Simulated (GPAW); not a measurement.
Runs of GPAW 26.7.0 on TaS2. Symmetry: P6_3/mmc, No. 194, hexagonal system. The conventional cell has a = 3.339 Å, b = 3.339 Å, c = 12.551 Å, α = 90.00°, β = 90.00°, γ = 120.00°. Ta (site symmetry -6m2) is surrounded by 6 S at 2.47 Å. S (site symmetry 3m) is surrounded by 3 Ta at 2.47 Å. The cell is a database's computed one.

```tsv
task	level	potentials or basis	spin	cell	k mesh	cutoff (eV)	maxiter	band path	band points	spin axis theta (degrees)	spin axis phi (degrees)	mesh quality	gap on the mesh (eV)	pressure (GPa)	largest force (eV/Å)
single point	LDA	the program's PAW data sets (release 1.2.1) made for this functional, pw	off	as given	7 × 7 × 2	500	80	-	-	-	-	not flagged	none	-5.6	0.28
band structure	BEEF-vdW	GPAW PAW data sets (gpaw-data 1.2.1), pw	SOC, no magnetisation	as given	6 × 6 × 2	600	150	GMKGALHA,LM,KH	100	90	0	coarse	-	-	0.44
band structure	C09-vdW	GPAW PAW data sets (gpaw-data 1.2.1), pw	SOC, no magnetisation	as given	6 × 6 × 2	600	150	GMKGALHA,LM,KH	60	90	45	coarse	-	-	0.36
relaxation of cell and atoms	PBEsol+D3	PAW data sets generated in the run's folder for this functional, pw	off	relaxed	6 × 6 × 2	600	150	-	-	-	-	coarse	none	0.0	-
band structure	SOGGA	PAW data sets generated in the run's folder for this functional, pw	SOC, no magnetisation	as given	6 × 6 × 2	600	150	GMKGALHA,LM,KH	60	90	0	coarse	-	(a)	(b)
```

Alike in all rows: smearing fermi-dirac 0.05 eV.

Problem. Estimate the missing entries.

Solution. (a) -2.7; (b) 0.02.

Caveats: some runs use coarse meshes; spin-orbit coupling was added after a scalar SCF, so levels and gaps hold it while energy, forces, pressure and moments don't (some runs); this program's spin-orbit splittings come out too wide for heavy elements (some runs); the PAW data sets were made with another functional, which shifts forces and pressure a little (some runs); the cutoff is short for stress and forces, so pressures can be off by a GPa or more (some runs); the real-space grid changes only in steps as the cell moves (some runs).

A k mesh can miss the band edges, and rows without SOC leave out spin-orbit coupling on Ta.

A gap of «none» marks a metal or a gap under the smearing width.

Runs at the PBE level aren't shown here.

Wall time of the runs with 6 atoms in the input: LDA single point, 55 s; C09-vdW band structure, 2.3 min; BEEF-vdW band structure, 2.8 min; SOGGA band structure, 3.5 min; PBEsol+D3 cell relaxation, 8.7 min. They ran on one thread of AMD EPYC 7R43 (Zen 3) or Arm Neoverse V1. The times give a sense of scale, and aren't a controlled comparison. The hosts were shared, so the times are rough.
